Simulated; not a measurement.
# NiPt (P4/mmm): notebook

Runs on NiPt. Level: PBEsol. Tasks: single point.

Everything below comes from runs of the program. Logs are shortened: lines on timing, memory, paths and dates and some standing lists are left out, and cuts for length are marked.

## (1) The structure

Symmetry: P4/mmm, No. 123, tetragonal system. The conventional cell has a = 2.710 Å, b = 2.710 Å, c = 3.578 Å, α = 90.00°, β = 90.00°, γ = 90.00°. Around Pt (site symmetry 4/mmm) lie 8 Ni at 2.62 Å and 4 Pt at 2.71 Å. Ni (site symmetry 4/mmm) is surrounded by 8 Pt at 2.62 Å and 4 Ni at 2.71 Å.

The cell comes from a database or a generator and needn't be the stable form of this composition.

## (2) Single point, PBEsol, collinear spin, program default start

Contents of input.yaml:

```yaml
crystal:
  lattice:
    - [2.7099397941, 0.0, 0.0]
    - [0.0, 2.7099397941, 0.0]
    - [0.0, 0.0, 3.57832]
  atoms:
    - { symbol: Pt, position: [0.0, 0.0, 0.0] }
    - { symbol: Ni, position: [0.5, 0.5, 0.5] }
hamiltonian:
  xc: pbesol
  pseudopotentials: { kind: paw }
magnetization:
  spin_polarized: true
  initial_magnetization: 0.0
  spin_locking: { lock_magnetization: hard }
kpoints:
  mp_grid: { grid: [8, 8, 6] }
scf:
  occupations: { method: fermi_dirac, width: 0.05 }
  lower_state_search: "off"
output:
  forces: true
  stress: true
  eigenvalues: true
```

Potentials or basis: built-in PAW.

The run is started by

```console
$ dft run input.yaml --threads 2 --pin off --max-ram 5632MiB --backend cpu --events-out ev --progress --plain --runs-dir out
```

What it wrote:

```text
Warning: output.stress: scf.convergence.dr2_threshold = 1e-7 eV (the SCF's general default) is looser than the 2e-10 eV advised for a printed stress (1e-10 eV for each atom of the cell: 2). What an SCF threshold leaves in a stress goes as its square root, and in the free energy as the threshold itself, and one threshold admits the most on a small cell: of the crystals measured, under no hybrid functional and no lock of the moments, on runs that ended without the residual-converged pass, on stresses that held no estimate of that error, the worst erred by over 100 MPa in a component at 1e-7 eV an atom and by under 5 at 1e-10. Set scf.convergence.dr2_threshold to 2e-10 eV or tighter. The threshold is an SCF's pass mark: one that does not reach it within its budget of iterations ends unconverged, or closes short of it on a stop that the run arms, and scf.convergence.dr2_threshold's page says what that costs each kind of run
Warning: RAYON_NUM_THREADS=2 ignored (pool sized by the plan → 2); use --threads N
Engine: dft, aarch64-unknown-linux-gnu
Pseudopotentials: kind: paw
Pseudopotential: Pt, paw, valence charge 18, recommended cutoff 420 eV (normal), Pt.paw
Pseudopotential: Ni, paw, valence charge 18, recommended cutoff 420 eV (normal), Ni.paw
Functional definition: PBEsol
  exchange = pbesol_x
  correlation = pbesol_c
Crystal: 2 atoms, lattice volume = 26.278 Å³
Basis set: ecut = 420 eV, 519 PW (Γ), exchange–correlation on 40×40×48 points (8 copies of the dense FFT grid, shifted against one another)
Bands: 22, of which v1, the nominal top of the filled ones, is band 18 counted from 1 (17 counted from 0)
Symmetry: 16 space group operations
Space group: P4/mmm (ITA 123), of the structure as read, at distance tolerance 3.0e-5 Å
k-points: 60 of 384
Non-local potential: Pt, projectors of the file, l = 0: 3, l = 1: 2, l = 2: 2, l = 3: 1
Non-local potential: Ni, projectors of the file, l = 0: 3, l = 1: 2, l = 2: 3, l = 3: 1
PAW form: soft (Blöchl's): semilocal exchange-correlation on the pseudo side does not see the compensation charge
PAW frozen core: Pt, regenerated for the run's functional, and the local potential with it (the file was generated under x = pbe(κ = 0.804, μ = 0.2195149727645171), c = pbe(β = 0.06672455060314922))
PAW frozen core: Ni, regenerated for the run's functional, and the local potential with it (the file was generated under x = pbe(κ = 0.804, μ = 0.2195149727645171), c = pbe(β = 0.06672455060314922))
PAW one-centre angular grid: Pt, 590 points (default); XC on 64 Gauss nodes
PAW one-centre angular grid: Ni, 590 points (default); XC on 64 Gauss nodes
Initial density: superposition of atomic densities (chi_scale 0.1, normalization cell, long waves kept (reshape's long-wave potential 0.00 eV rms))
Initial wavefunctions: pseudopotential atomic-orbital guess
Functional: x = pbesol(κ = 0.804, μ = 0.12345679012345678), c = pbesol(β = 0.046)
SCF iter   1: F=—  HF=-18196.733290 eV  |F-HF|=—  |Δ(HF+E_count)|=         —  Δρ=2.09e-1 (↑2.09e-1 ↓2.09e-1)  dr2=5.39e1  dr2_m=0.00e0  M=0.000 μB ∫|m|=0.000 μB  β_m=0.30  ethr=3.10e-3  ⟨swp⟩=5.2  Hψ=5013  notcnv=0
preconditioner: auto → none  [metal: Δε(μ)=0.007 eV  Ē_g=9.859 eV  σ=0.050 eV  W_gap=0.03  n_scr=6 (ndim 8)  ℏωp=32.4 eV  f_vac=0.000  D(μ)=3.14/eV (n_scr^D=40)  sad-step TF]
SCF iter   2: F=—  HF=-18190.096945 eV  |F-HF|=—  |Δ(HF+E_count)|=    6.64e0  Δρ=6.31e-2 (↑6.31e-2 ↓6.31e-2)  dr2=2.93e0  dr2_m=0.00e0  M=0.000 μB ∫|m|=0.000 μB  β_m=0.29  ethr=3.10e-3  ⟨swp⟩=3.5  Hψ=3400  notcnv=0  defer=4
SCF iter   3: F=—  HF=-18188.975938 eV  |F-HF|=—  |Δ(HF+E_count)|=    1.12e0  Δρ=2.97e-2 (↑2.97e-2 ↓2.97e-2)  dr2=3.60e-1  dr2_m=0.00e0  M=0.000 μB ∫|m|=0.000 μB  β_m=0.32  ethr=3.10e-3  ⟨swp⟩=2.6  Hψ=3062  notcnv=0
SCF iter   4: F=—  HF=-18188.918837 eV  |F-HF|=—  |Δ(HF+E_count)|=   5.71e-2  Δρ=9.92e-3 (↑9.92e-3 ↓9.92e-3)  dr2=2.58e-2  dr2_m=0.00e0  M=0.000 μB ∫|m|=0.000 μB  β_m=0.51  ethr=1.00e-3  ⟨swp⟩=2.3  Hψ=2296  notcnv=0
SCF iter   5: F=—  HF=-18188.951370 eV  |F-HF|=—  |Δ(HF+E_count)|=   3.25e-2  Δρ=1.52e-2 (↑1.52e-2 ↓1.52e-2)  dr2=2.27e-1  dr2_m=0.00e0  M=0.000 μB ∫|m|=0.000 μB  β_m=0.51  ethr=7.16e-5  ⟨swp⟩=2.2  Hψ=2498  notcnv=0
SCF iter   6: F=—  HF=-18188.952982 eV  |F-HF|=—  |Δ(HF+E_count)|=   1.61e-3  Δρ=1.43e-2 (↑1.43e-2 ↓1.43e-2)  dr2=2.00e-1  dr2_m=0.00e0  M=0.000 μB ∫|m|=0.000 μB  β_m=0.44  ethr=7.16e-5  ⟨swp⟩=2.2  Hψ=2401  notcnv=0
SCF iter   7: F=—  HF=-18188.938538 eV  |F-HF|=—  |Δ(HF+E_count)|=   1.44e-2  Δρ=5.82e-3 (↑5.82e-3 ↓5.82e-3)  dr2=3.27e-2  dr2_m=0.00e0  M=0.000 μB ∫|m|=0.000 μB  β_m=0.60  ethr=7.16e-5  ⟨swp⟩=2.0  Hψ=1753  notcnv=0
SCF iter   8: F=—  HF=-18188.935996 eV  |F-HF|=—  |Δ(HF+E_count)|=   2.54e-3  Δρ=2.10e-3 (↑2.10e-3 ↓2.10e-3)  dr2=4.29e-3  dr2_m=0.00e0  M=0.000 μB ∫|m|=0.000 μB  β_m=0.50  ethr=7.16e-5  ⟨swp⟩=1.0  Hψ=1321  notcnv=0
SCF iter   9: F=—  HF=-18188.935646 eV  |F-HF|=—  |Δ(HF+E_count)|=   3.50e-4  Δρ=3.69e-4 (↑3.69e-4 ↓3.69e-4)  dr2=1.30e-4  dr2_m=0.00e0  M=0.000 μB ∫|m|=0.000 μB  β_m=0.66  ethr=1.19e-5  ⟨swp⟩=1.0  Hψ=1320  notcnv=0
SCF iter  10: F=—  HF=-18188.935637 eV  |F-HF|=—  |Δ(HF+E_count)|=   9.37e-6  Δρ=3.72e-5 (↑3.72e-5 ↓3.72e-5)  dr2=1.24e-6  dr2_m=0.00e0  M=0.000 μB ∫|m|=0.000 μB  β_m=0.65  ethr=3.61e-7  ⟨swp⟩=1.3  Hψ=1351  notcnv=0
SCF iter  11: F=—  HF=-18188.935648 eV  |F-HF|=—  |Δ(HF+E_count)|=   1.11e-5  Δρ=4.01e-6 (↑4.01e-6 ↓4.01e-6)  dr2=2.06e-8  dr2_m=0.00e0  M=0.000 μB ∫|m|=0.000 μB  β_m=0.56  ethr=2.78e-10  ⟨swp⟩=3.0  Hψ=5176  notcnv=0
SCF iter  12: F=-18188.935648 eV  HF=-18188.935648 eV  |F-HF|=5.31e-10  |Δ(HF+E_count)|=   2.28e-9  Δρ=1.08e-6 (↑1.08e-6 ↓1.08e-6)  dr2=8.00e-10  dr2_m=0.00e0  M=0.000 μB ∫|m|=0.000 μB  ethr=5.71e-11  ⟨swp⟩=2.0  Hψ=4146  notcnv=0
SCF 1 converged in 12 iterations: F = -18188.935648 eV  dr2 = 8.00e-10
SCF converged after 12 iterations
Stability checked in part: among states of this total moment the steps that led to this state did not find it unstable. No probe was made; neither looks for a lower state of another moment (fixed_total_moment; see scf.lower_state_search)
Magnetization: 0.0000 μB (18.0000 up, 18.0000 down)
Absolute magnetization: 0.0000 μB (∫|ρ↑−ρ↓|)
Spin contamination: 0.0000 ħ² per cell (⟨S²⟩ above its minimum at these occupations)
Per-site moments (μB) at R_I (Å): [(0.0, 1.081425245951643), (0.0, 1.081425245951643)]
Free energy (F): -18188.935648 eV
Harris-Foulkes:  -18188.935648 eV  (|F-HF|=5.31e-10)
Internal energy: -18188.901422 eV  (E = F + TS)
E sigma→0 (E₀):  -18188.918535 eV
Entropy (-TS):   -0.034226 eV (-17.113 meV/atom)
Fermi energy:    20.624255 (↑ 20.624255, ↓ 20.624255) eV
--- Per-component energies (eV) ---
  E_band       = -412.231682
  E_kinetic    = 919.714848
  E_local      = -5021.148485  (includes V_loc(G=0)·N_el)
  E_nonlocal   = 841.320979
  E_hartree    = 2038.427184
  E_xc         = -344.572460
  E_vxc        = -411.409164  (∫ρ·V_xc dr)
  E_paw        = -10912.805653  (= ΣΔE_a)
  E_vpaw       = -817.563178  (= ΣTr[D̂ρ^β])
  E_aug_tail   = 0.000702  (compensation charges beyond the density's cutoff)
  E_ewald      = -5710.322807
  E_core_change = 0.484270  (= ΣΔE_core)
  E_smearing   = -0.034226  (= −TS)
  E_closure    = 0.000000  (closes the sum)
  Σ components = -18188.935648   (vs F -18188.935648, Δ=0.00e0)
--- Forces (eV/Å), atoms counted from 1 ---
  atom   1  Pt    -0.00000000     0.00000000     0.00000000
  atom   2  Ni     0.00000000     0.00000000     0.00000000
  max |Σ_I F_I| component: 8.52e-29 eV/Å
--- Stress (GPa, compression-positive) ---
       -6.606719       0.000000       0.000000
        0.000000      -6.606719       0.000000
        0.000000       0.000000      -8.428009
  P = ⅓ Tr σ = -7.2138 GPa (-72.138 kbar)
--- Band table (eV; the first three rows and the last of 120) ---
  k-point 0 ↑: bands = ["-82.0084", "-77.9174", "-42.6211", "-42.5002", "-42.5002", "-32.0567", "-31.9489", "-31.9489", "10.9348", "14.6493", "14.6825", "17.8119", "17.8119", "18.8268", "19.3089", "19.8796", "20.7109", "20.9281", "20.9281", "23.6485", "31.5582", "32.3394"]
  k-point 1 ↑: bands = ["-82.0084", "-77.9174", "-42.6211", "-42.5002", "-42.5002", "-32.0605", "-31.9489", "-31.9489", "11.3025", "14.7400", "14.8200", "17.9324", "17.9324", "18.6796", "19.3956", "19.7387", "20.5976", "20.5976", "20.6113", "22.0894", "33.1161", "33.1161"]
  k-point 2 ↑: bands = ["-82.0083", "-77.9174", "-42.6211", "-42.5000", "-42.5000", "-32.0681", "-31.9490", "-31.9490", "12.2507", "14.9423", "15.0840", "18.2807", "18.2807", "18.3656", "19.3173", "19.6351", "19.7513", "19.8710", "19.8710", "20.3460", "35.1283", "35.1283"]
  k-point 59 ↓: bands = ["-82.0013", "-77.8865", "-42.6130", "-42.5411", "-42.5411", "-32.2368", "-32.2368", "-32.0091", "14.6181", "15.7930", "15.7930", "17.7593", "18.1848", "18.1848", "19.3422", "19.6151", "20.4277", "21.5291", "27.9168", "27.9168", "27.9178", "29.3145"]
```

Wall time 1.6 s (2 threads of Arm Neoverse V1, shared host); peak memory 0.32 GiB.

Results:

* Free energy: -18188.9356 eV
* Pressure: -7.2 GPa
* Net moment: 0.00 μB per cell
* Absolute moment: 0.00 μB per cell

Stress tensor (GPa, compression positive):
```
-6.61  0.00  0.00
 0.00 -6.61  0.00
 0.00  0.00 -8.43
```

Caveat: the total moment is fixed, so each spin has its own Fermi level; the PAW data sets come from PBE, with cores solved anew for the run's functional, which leaves a small shift of forces and pressure; the thresholds are loose for stress.

## (3) Single point, PBEsol, collinear spin, ferromagnetic start

input.yaml, as its differences from that of step 2:

```diff
@@ -7,3 +7,3 @@
     - { symbol: Pt, position: [0.0, 0.0, 0.0] }
-    - { symbol: Ni, position: [0.5, 0.5, 0.5] }
+    - { symbol: Ni, position: [0.5, 0.5, 0.5], spin: 0.2 }
 hamiltonian:
@@ -13,3 +13,3 @@
   spin_polarized: true
-  initial_magnetization: 0.0
+  initial_magnetization: 0.2
   spin_locking: { lock_magnetization: hard }
@@ -24 +24,5 @@
   eigenvalues: true
+  write_density: true
+  write_potential: true
+  elf: true
+  volumetric_format: npy
```

Potentials or basis: built-in PAW.

The run is started by

```console
$ dft run input.yaml --threads 2 --pin off --max-ram 5632MiB --backend cpu --events-out ev --progress --plain --runs-dir out
```

It took 4 s on 2 threads of Arm Neoverse V1, shared host; peak memory 0.33 GiB.

The run converged. Its results:

```
Free energy     : -18188.9370 eV
Pressure        : -7.1 GPa
Net moment      : 0.20 μB per cell
Absolute moment : 0.22 μB per cell
Site moments    : Pt +0.06; Ni +0.15 μB
```

Stress tensor (GPa, compression positive):
```
-6.57  0.00  0.00
 0.00 -6.57  0.00
 0.00  0.00 -8.30
```

Caveat: the total moment is fixed, so each spin has its own Fermi level; the PAW data sets come from PBE, with cores solved anew for the run's functional, which leaves a small shift of forces and pressure; the thresholds are loose for stress. The run has no spin-orbit coupling, so splittings on Pt are missing.
